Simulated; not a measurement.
Set up this calculation, as the native input.

| Item | Value |
| --- | --- |
| Task | single point |
| Functional | PBEsol0 |
| Potentials or basis | built-in PAW |
| Cutoff | 420 eV (not typed: the program's choice for these potentials) |
| k mesh | 4 × 4 × 4 |
| Occupations | fermi-dirac, width 0.05 eV |
| Spin | no spin polarisation |

TiAu:

```
Au Ti
1.0
     3.25400    0.00000    0.00000
     0.00000    3.25400    0.00000
     0.00000    0.00000    3.25400
Au Ti
1 1
Direct
  0.00000 0.00000 0.00000
  0.50000 0.50000 0.50000
```

Measurements of this composition are mostly on another form, of space group No. 51.

These files were run (other wordings do the same):

input.yaml

```yaml
crystal:
  lattice:
    - [3.254, 0.0, 0.0]
    - [0.0, 3.254, 0.0]
    - [0.0, 0.0, 3.254]
  atoms:
    - { symbol: Au, position: [0.0, 0.0, 0.0] }
    - { symbol: Ti, position: [0.5, 0.5, 0.5] }
hamiltonian:
  xc: { exchange: pbesol, correlation: pbesol, exx: { coeff: 0.25 } }
  pseudopotentials: { kind: paw }
kpoints:
  mp_grid: { grid: [4, 4, 4] }
scf:
  occupations: { method: fermi_dirac, width: 0.05 }
output:
  forces: true
  stress: true
  eigenvalues: true
```

Potentials or basis: built-in PAW.

Command:

```bash
$ dft run input.yaml --threads 2 --pin off --max-ram 5632MiB --backend cpu --events-out ev --progress --plain --runs-dir out
```

Results of the run:

```
Pressure               : -7.0 GPa
Band gap on the k mesh : none (metal or under the smearing width)
```

Caveat: the k mesh is coarse (spacing up to 0.48 Å⁻¹), so the values aren't converged, least of all with exact exchange; the PAW data sets come from PBE, with cores solved anew for the run's functional, which leaves a small shift of forces and pressure; the thresholds are loose for stress.

Wall time 16 s on 2 threads of Intel(R) Xeon(R) Platinum 8259CL CPU @ 2.50GHz (Skylake/Cascade Lake), on a shared host, peak memory 0.77 GiB.
